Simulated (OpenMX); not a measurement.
# InTe (Fm-3m) in OpenMX: notebook, part 2 of 2

OpenMX 3.8.5. Earlier steps stand in the parts before.

### Step 5. Single point, PBE (atom 2 moved by [0.0, 0.0354, 0.0354] A)

Input file InTe.dat:

```
System.CurrrentDirectory             ./
System.Name                          InTe
DATA.PATH                            ./DFT_DATA13
level.of.stdout                      1
level.of.fileout                     1
Species.Number                       2
<Definition.of.Atomic.Species
  Te  Te7.0-s3p2d2f1         Te_PBE13
  In  In7.0-s3p2d2           In_PBE13
Definition.of.Atomic.Species>

Atoms.Number                         2
Atoms.SpeciesAndCoordinates.Unit     FRAC
<Atoms.SpeciesAndCoordinates
    1  Te    0.5000000000    0.5000000000    0.5000000000   8.000  8.000
    2  In    0.0114790062    0.0000000000    0.0000000000   6.500  6.500
Atoms.SpeciesAndCoordinates>

Atoms.UnitVectors.Unit               Ang
<Atoms.UnitVectors
     0.0000000000    3.0800000000    3.0800000000
     3.0800000000    0.0000000000    3.0800000000
     3.0800000000    3.0800000000    0.0000000000
Atoms.UnitVectors>

scf.XcType                           GGA-PBE
scf.SpinPolarization                 off
scf.ElectronicTemperature            580.226
scf.energycutoff                     700.0
scf.maxIter                          100
scf.EigenvalueSolver                 band
scf.Kgrid                            7 7 7
scf.Mixing.Type                      rmm-diisk
scf.Init.Mixing.Weight               0.05
scf.Min.Mixing.Weight                0.001
scf.Max.Mixing.Weight                0.3
scf.Mixing.History                   25
scf.Mixing.StartPulay                8
scf.criterion                        1.0e-8
MD.Type                              nomd
scf.fixed.grid                       0.000000000000 0.000000000000 0.000000000000
```

Potentials or basis: OpenMX 2013 PBE set, Te7.0-s3p2d2f1, In7.0-s3p2d2, grid cutoff 700 Ry.

Launch:

```
$ openmx InTe.dat -nt 1 > InTe.std
```

InTe.out:

```text
Required cutoff energy (Ryd) for 3D-grids = 700.0000
      Used cutoff energy (Ryd) for 3D-grids = 685.2325, 685.2325, 685.2325
  Num. of grids of a-, b-, and c-axes = 56, 56, 56

  Num.Grid1.    56
  Num.Grid2.    56
  Num.Grid3.    56

  Cell_Volume =    394.347100982819 (Bohr^3)
  GridVol     =      0.002245507818 (Bohr^3)
  Cell vectors (bohr) of the grid cell (gtv)
    gtv_a =  0.000000000000,  0.103934929372,  0.103934929372
    gtv_b =  0.103934929372,  0.000000000000,  0.103934929372
    gtv_c =  0.103934929372,  0.103934929372,  0.000000000000
    |gtv_a| =  0.146986186722
    |gtv_b| =  0.146986186722
    |gtv_c| =  0.146986186722

[... 227 lines left out ...]
  px          1   -0.015558601 -0.015558601  -0.031117202   0.000000000
  py          1   -0.015528273 -0.015528273  -0.031056546   0.000000000
  pz          1   -0.015528261 -0.015528261  -0.031056523   0.000000000
   sum over m     -0.046615135 -0.046615135  -0.093230270   0.000000000
   sum over m+mul  0.481686722  0.481686722   0.963373444   0.000000000
  d3z^2-r^2   0    0.996814325  0.996814325   1.993628650   0.000000000
  dx^2-y^2    0    0.996813831  0.996813831   1.993627663   0.000000000
  dxy         0    0.998085355  0.998085355   1.996170710   0.000000000
  dxz         0    0.998085351  0.998085351   1.996170702   0.000000000
  dyz         0    0.998078374  0.998078374   1.996156748   0.000000000
   sum over m      4.987877237  4.987877237   9.975754474   0.000000000
  d3z^2-r^2   1    0.033381743  0.033381743   0.066763486   0.000000000
  dx^2-y^2    1    0.033366040  0.033366040   0.066732080   0.000000000
  dxy         1    0.013168789  0.013168789   0.026337578   0.000000000
  dxz         1    0.013168798  0.013168798   0.026337596   0.000000000
  dyz         1    0.013187762  0.013187762   0.026375523   0.000000000
   sum over m      0.106273132  0.106273132   0.212546264   0.000000000
   sum over m+mul  5.094150369  5.094150369  10.188300737   0.000000000

***********************************************************
       xyz-coordinates (Ang) and forces (Hartree/Bohr)
***********************************************************

<coordinates.forces
  2
    1    Te     3.08000   3.08000   3.08000  -0.000009766671  0.001744761247  0.001744766733
    2    In     0.00000   0.03536   0.03536   0.000020877389 -0.001713904572 -0.001713903552
coordinates.forces>

***********************************************************
       Fractional coordinates of the final structure
***********************************************************

     1     Te     0.50000000000000   0.50000000000000   0.50000000000000
     2     In     0.01147900620000  -0.00000000000000   0.00000000000000
```

Hardware: 1 thread of Arm Neoverse V2, shared host.

Results:

```yaml
Free_energy: -4254.3285 eV
Largest_force: 0.127 eV/Å
Band_gap_on_the_k_mesh: none (metal or under the smearing width)
Mulliken_charges: Te -0.35; In +0.35 e
```

Forces in eV/Å, atoms in the order of the input:
```
Te  -0.001  0.090  0.090
In   0.001 -0.088 -0.088
```

Caveat: Mulliken charges move with the basis; the basis of atomic orbitals isn't converged, which shifts pressures, moduli and gaps. The run has no spin-orbit coupling, so splittings on Te are missing.

### Step 6. Single point, PBE (atom 2 moved by [0.0, -0.0354, -0.0354] A)

InTe.dat, as its differences from that of step 5:

```diff
@@ -15,3 +15,3 @@
     1  Te    0.5000000000    0.5000000000    0.5000000000   8.000  8.000
-    2  In    0.0114790062    0.0000000000    0.0000000000   6.500  6.500
+    2  In   -0.0114790062    0.0000000000    0.0000000000   6.500  6.500
 Atoms.SpeciesAndCoordinates>
```

Potentials or basis: OpenMX 2013 PBE set, Te7.0-s3p2d2f1, In7.0-s3p2d2, grid cutoff 700 Ry.

Launch:

```
$ openmx InTe.dat -nt 1 > InTe.std
```

The run converged. Its results:

| Quantity | Value |
| --- | --- |
| Free energy | -4254.3285 eV |
| Largest force | 0.127 eV/Å |
| Band gap on the k mesh | none (metal or under the smearing width) |
| Mulliken charges | Te -0.35; In +0.35 e |

Forces in eV/Å, atoms in the order of the input:
```
Te   0.001 -0.090 -0.090
In  -0.001  0.088  0.088
```

Levels at points of the mesh, in eV from the Fermi level:
| k point | band 12 | band 13 | band 14 | band 15 | band 16 | band 17 | band 18 | band 19 |
| --- | --- | --- | --- | --- | --- | --- | --- | --- |
| (0.00, 0.00, 0.00) | -2.21 | -1.65 | -1.65 | -1.64 | 5.34 | 5.35 | 5.42 | 5.66 |

Caveat: Mulliken charges move with the basis; the basis of atomic orbitals isn't converged, which shifts pressures, moduli and gaps. Spin-orbit coupling is left out, which matters for the levels of Te.

### Step 7. Overview

```tsv
cell	gap on the mesh (eV)	largest force (eV/Å)
as given	none	-
atom 1 moved by [0.0, 0.0354, 0.0354] A	none	0.13
atom 1 moved by [0.0, -0.0354, -0.0354] A	none	0.13
atom 2 moved by [0.0, 0.0354, 0.0354] A	none	0.13
atom 2 moved by [0.0, -0.0354, -0.0354] A	none	0.13
```

Alike in all rows: task single point; level PBE; potentials or basis OpenMX 2013 PBE set, Te7.0-s3p2d2f1, In7.0-s3p2d2, grid cutoff 700 Ry; no spin polarisation; k mesh 7 × 7 × 7; smearing fermi-dirac 0.05 eV.

Caveats: the basis of atomic orbitals isn't converged, which shifts pressures, moduli and gaps.

Absolute energies hang on the potentials; compare differences alone.
